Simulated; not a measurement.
Relaxed structure of Si(OCH3)4 on the (001) surface of WS2, one molecule per 77.7 Å² (the molecule's atoms stand last):

```xyz
48
Lattice="9.4716 0.0000 0.0000 -4.7358 8.2027 0.0000 0.0000 0.0000 26.8798" Properties=species:S:1:pos:R:3 pbc="T T T"
S     3.1572    1.8228    8.0000
S     1.5786    4.5570    8.0000
S     0.0000    7.2912    8.0000
S     6.3144    1.8228    8.0000
S     4.7358    4.5570    8.0000
S     3.1572    7.2912    8.0000
S     0.0000    1.8228    8.0000
S    -1.5786    4.5570    8.0000
S    -3.1572    7.2912    8.0000
W     1.5783    0.9115    9.5769
W     0.0003    3.6450    9.5753
W    -1.5782    6.3797    9.5784
W     4.7357    0.9114    9.5775
W     3.1559    3.6461    9.5785
W     1.5786    6.3791    9.5778
W     7.8925    0.9108    9.5760
W     6.3156    3.6448    9.5753
W     4.7359    6.3805    9.5768
S     3.1562    1.8228   11.1564
S     1.5732    4.5561   11.1523
S     0.0018    7.2916   11.1546
S     6.3150    1.8231   11.1551
S     4.7403    4.5576   11.1505
S     3.1574    7.2912   11.1555
S    -0.0021    1.8237   11.1477
S    -1.5765    4.5529   11.1508
S    -3.1579    7.2919   11.1556
C     0.5802    1.5483   14.5695
O     0.3097    2.9029   14.2074
Si    0.7448    4.1719   15.1515
O     0.1654    5.5339   14.4442
C    -1.2254    5.8547   14.4211
O     0.1193    3.9009   16.6429
C     0.4526    4.6890   17.7840
O     2.3632    4.3381   15.3370
C     3.2874    4.5508   14.2768
H     0.3351    1.3583   15.6254
H     1.6397    1.3003   14.3940
H    -0.0396    0.8991   13.9363
H    -1.3706    6.6825   13.7149
H    -1.5695    6.1721   15.4169
H    -1.8348    5.0019   14.0875
H     1.5344    4.6625   17.9818
H     0.1443    5.7383   17.6503
H    -0.0812    4.2731   18.6479
H     3.2556    3.7260   13.5477
H     3.0813    5.4938   13.7481
H     4.2965    4.5977   14.7058
```

All numbers below come from DFT PBE+D3(BJ), scalar-relativistic, plane waves, PAW. Plane waves to 420 eV, a k mesh through Γ of 2×2×1 on the computed 48-atom cell and Gaussian smearing (0.05 eV); no spin polarisation. The cell repeats along c with a dipole correction in the vacuum.

The slab and the molecular layer are also computed alone at these places.

(1) How does the adsorption energy per molecule split into interaction and deformation?

(2) How much charge moves across the plane at z = 12.35 Å, midway between slab and molecule?

(3) How does the density difference (whole less rigid parts, positive where electrons gather), summed over the plane, run along c?

## Answers

(1) E_ads = -0.631 eV: interaction of the rigid parts -0.638 eV, deformation of the slab +0.013 eV, deformation of the molecule with its lateral interactions -0.006 eV.

(2) About 0.01 electrons a cell move down to the slab; half the integral of |Δρ| is 0.11 e.

(3) (z (Å), Δρ (e/Å)): (6.12, 0.000), (6.27, 0.000), (6.57, 0.000), (6.72, 0.000), (7.02, 0.000), (7.17, 0.000), (7.47, 0.000), (7.62, -0.001), (7.91, -0.001), (8.06, -0.001), (8.21, 0.000), (8.51, 0.001), (8.66, 0.001), (8.96, 0.000), (9.11, 0.000), (9.41, 0.001), (9.56, 0.002), (9.86, 0.004), (10.01, 0.002), (10.30, -0.002), (10.45, -0.004), (10.60, -0.005), (10.90, 0.000), (11.05, 0.005), (11.35, 0.014), (11.50, 0.015), (11.80, 0.012), (11.95, 0.010), (12.25, 0.009), (12.39, 0.009), (12.54, 0.009), (12.84, 0.005), (12.99, 0.002), (13.29, -0.007), (13.44, -0.012), (13.74, -0.015), (13.89, -0.012), (14.19, -0.003), (14.34, -0.003), (14.63, -0.007), (14.78, -0.008), (14.93, -0.006), (15.23, -0.004), (15.38, -0.004), (15.68, -0.001), (15.83, 0.000), (16.13, 0.000), (16.28, 0.000), (16.58, 0.000), (16.73, 0.000), (16.87, 0.000), (17.17, -0.001), (17.32, -0.001), (17.62, 0.000), (17.77, 0.000), (18.07, 0.000), (18.22, 0.000), (18.52, 0.000), (18.67, 0.000), (18.97, 0.000), (19.11, 0.000), (19.26, 0.000), (19.56, 0.000), (19.71, 0.000), (20.01, 0.000), (20.16, 0.000), (20.46, 0.000), (20.61, 0.000), (20.91, 0.000), (21.06, 0.000)

The reference crystal is a form of WS2, which isn't its usual structure.

Wall time of the runs, where recorded: PBE+D3(BJ) single point (3 runs, 21 to 48 atoms), 6.2 to 25 s each on 4 threads; PBE+D3(BJ) cell relaxation (3 atoms), 29 s on one thread; PBE+D3(BJ) relaxation (4 runs, 21 to 48 atoms), 29 s to 16 min each on 4 threads. They ran on various AMD EPYC, Arm Neoverse and Intel Xeon processors. Launch command of the longest: `dft run input.yaml --threads 4 --pin off --max-ram 10240MiB --backend cpu --events-out ev --progress --plain --runs-dir out`. Each time covers all that its run computed. The hosts were shared with other jobs. The program was a development build.
